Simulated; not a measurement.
Property card for Ag3Sb

The calculation used DFT r2SCAN, scalar-relativistic, plane waves, PAW.

Cutoff 500 eV; k points 14×10×8 on the computed 4-atom cell (Γ-centred); Gaussian smearing, width 0.10 eV; no spin polarisation.

The structure is relaxed at this level of theory with its symmetry kept. Whether it is the stable form of this composition wasn't checked.

```yaml
crystal:
  lattice:
    - [3.30854, 0.00000, 0.00000]
    - [0.00000, 4.67260, 0.00000]
    - [0.00000, 0.00000, 5.09835]
  atoms:
    - { symbol: Ag, position: [0.50000, 0.00000, 0.49400] }
    - { symbol: Ag, position: [0.00000, 0.50000, 0.35534] }
    - { symbol: Ag, position: [0.50000, 0.50000, 0.82969] }
    - { symbol: Sb, position: [0.00000, 0.00000, 0.00097] }
```

```
Space group                                                       : Pmm2 (No. 25)
Volume per atom                                                   : 19.70 Å³
Formation energy from the elements' standard states (uncorrected) : +0.117 eV/atom
Generalised Kohn–Sham band gap                                    : none (metal)
Density of states at the Fermi level                              : 1.08 states/eV per cell
Löwdin character within 0.5 eV of the Fermi level                 : Sb 5p 42 %, Ag 5s 27 %, Ag 4d 12 %, unprojected 14 %
Bader charges (e)                                                 : Ag (1 in the cell) -0.01, Ag (1 in the cell) -0.02, Ag (1 in the cell) 0.00, Sb (1 in the cell) 0.03
```

Spin-orbit coupling is left out, which matters for the bands of heavy elements.

Cost: 1 run of about 4.4 core-minutes, on Intel Xeon 6975P-C (Granite Rapids) (shared hosts).